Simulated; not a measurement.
# What DFT gives for Hf₃Rh₅

```
CELL_PARAMETERS angstrom
5.61877 0.00000 0.00000
0.00000 10.80456 0.00000
0.00000 0.00000 4.27953
ATOMIC_POSITIONS crystal
Rh 0.30300 0.38300 0.50000
Rh 0.69700 0.61700 0.50000
Rh 0.80300 0.11700 0.50000
Rh 0.19700 0.88300 0.50000
Hf 0.00000 0.00000 0.00000
Hf 0.50000 0.50000 0.00000
Hf 0.35300 0.13200 0.50000
Hf 0.64700 0.86800 0.50000
Hf 0.85300 0.36800 0.50000
Hf 0.14700 0.63200 0.50000
Rh 0.00000 0.50000 0.00000
Rh 0.50000 0.00000 0.00000
Rh 0.11900 0.22900 0.00000
Rh 0.88100 0.77100 0.00000
Rh 0.61900 0.27100 0.00000
Rh 0.38100 0.72900 0.00000
```

The numbers come from plane-wave PAW DFT: r2SCAN, no spin polarisation, 500 eV, 5×3×6 Γ-centred k points, fermi-dirac occupations (width 0.0106 eV). Nothing was relaxed.

Contacts: Rh–Hf at 2.53 Å: least valence density 0.49 e/Å³ and ELF 0.24 there. Rh–Rh at 2.85 Å: least valence density 0.29 e/Å³ and ELF 0.27 there. Both are smooth PAW fields, read partly inside the augmentation spheres.
At the Fermi level: It is a metal, with about 5.7 states/eV a cell as the mean within 0.25 eV of the Fermi level, mostly Rh d (49 %) and Hf d (29 %).
Stress: The pressure is 0.8 GPa (compression positive), so with the atoms held at these fractions the cell would first expand; the forces are large, so a full relaxation may end otherwise. The principal stresses 0.1, 0.9, 1.4 GPa differ, so its shape would change too.
Forces: The largest is on Hf9 (and as large on other atoms): 1.47 eV/Å, components (-0.81, -1.22, 0.00). It makes 127° with the line to a nearest neighbour, Rh1 at 2.53 Å.

Origin: a database entry at a rescaled volume.

The run behind this (16 atoms in its input) needed 3.1 min (wall time) on one thread (processor not recorded). The program was a development build.
